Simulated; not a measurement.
**Structures of CrO₂: which is lowest?**

Plane-wave DFT with scalar-relativistic PAW potentials, cutoff 500 eV, Γ-centred meshes chosen by cell and gap, Gaussian smearing with energies taken to zero width. Every cell was relaxed (cell and atoms) in a run of its own, within the symmetry of its start. Functional: r2SCAN.

Relaxed structures (starts from databases or built by putting these elements on another compound's sites):
A. R3m, 3 atoms in the computed cell, a = 2.600 Å, c = 15.298 Å; sites (symmetry × multiplicity) Cr 3m × 3, O 3m × 3 + 3m × 3; start: built
B. P-6m2, 9 atoms in the computed cell, a = 2.600 Å, c = 22.807 Å; sites (symmetry × multiplicity) Cr -6m2 × 1 + 3m. × 2, O 3m. × 2 + 3m. × 2 + 3m. × 2; start: built
C. P-6m2, 3 atoms in the computed cell, a = 2.599 Å, c = 13.726 Å; sites (symmetry × multiplicity) Cr -6m2 × 1, O 3m. × 2; start: built

**Question.** Rank them by energy. Could pressure change the order?

**Answer.**
| structure | group | E − E(lowest) (meV/atom) | V (Å³/atom) | gap on mesh (eV) |
| --- | --- | --- | --- | --- |
| A | R3m | 0.0 | 9.95 | 0.18 |
| B | P-6m2 | 2.8 | 14.83 | 0.24 |
| C | P-6m2 | 8.4 | 26.77 | 0.43 |

A is lowest, 3 meV/atom under B. The lowest is also the densest of these, so pressure wouldn't bring one of the others in at first order. Other structures may lie lower than all of these, and vibrations aren't counted.

An odd mesh misses points on the zone edge, so a gap read on it can be too wide. Each cell of CrO2 holds layers, and r2SCAN describes their binding at middle range but leaves out its long-range dispersion part.

Time and hardware: 3 timed runs behind this (r2SCAN cell relaxation; inputs of 3 to 9 atoms) needed 3.6 to 6.2 min of wall time each, on 1 to 2 threads of Intel Xeon at 2.5 GHz (Skylake/Cascade Lake) or virtual AMD Turin (Zen 5), where recorded. Launch command of the longest: `dft run input.yaml --threads 2 --pin off --max-ram 5120MiB --backend cpu --events-out ev --progress --plain --runs-dir out`. Some hosts were shared, so the times are rough. The program was a development build.
